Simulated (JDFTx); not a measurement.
AlBW:

```xyz
6
Lattice="1.6030 -6.9587 0.0000 1.6030 6.9587 0.0000 0.0000 0.0000 3.1044" Properties=species:S:1:pos:R:3 pbc="T T T"
W     1.6030   -5.7003    0.7761
W     1.6030    5.7003    2.3283
Al    1.6030    2.7816    2.3283
Al    1.6030   -2.7816    0.7761
B     1.6030    0.4804    2.3283
B     1.6030   -0.4804    0.7761
```

The cell comes from a database or a generator and needn't be the stable form of this composition.

Program: JDFTx 1.7.0 (patched build). Alike in all runs: task single point; potentials or basis PseudoDojo-SR-PBE-0.5-standard with smoothed tails; no spin polarisation; cell as given; k mesh 4 × 4 × 4; cutoff (eV) 1034; smearing fermi-dirac 0.05 eV; the mesh is coarse, so values aren't converged.

Task: Order these runs on this cell by their pressure, lowest first.
A. level PBE+U; U W d U = 6 eV
B. level PBE+U; U W d U = 2 eV
C. level PBE+U; U W d U = 8 eV
D. level PBE+U; U W d U = 1 eV
E. level PBE

Result: C (-9.4 GPa), A (-6.1 GPa), B (0.5 GPa), D (2.2 GPa), E (3.9 GPa).

Caveats: all runs use coarse meshes; U without spin polarisation on a metal has little footing (some runs); the U is typed as a test and isn't derived for this compound (some runs).

Wall times with 6 atoms in the input: PBE single point, 7.4 min; PBE+U single point (4 runs), 7.6 to 8.1 min each. They ran on one thread of Arm Neoverse V1. Launch command: `jdftx -c 1 -i AlBW.in -o AlBW.out`. The times give a sense of scale, and aren't a controlled comparison. The hosts were shared with other jobs, which can slow a run.
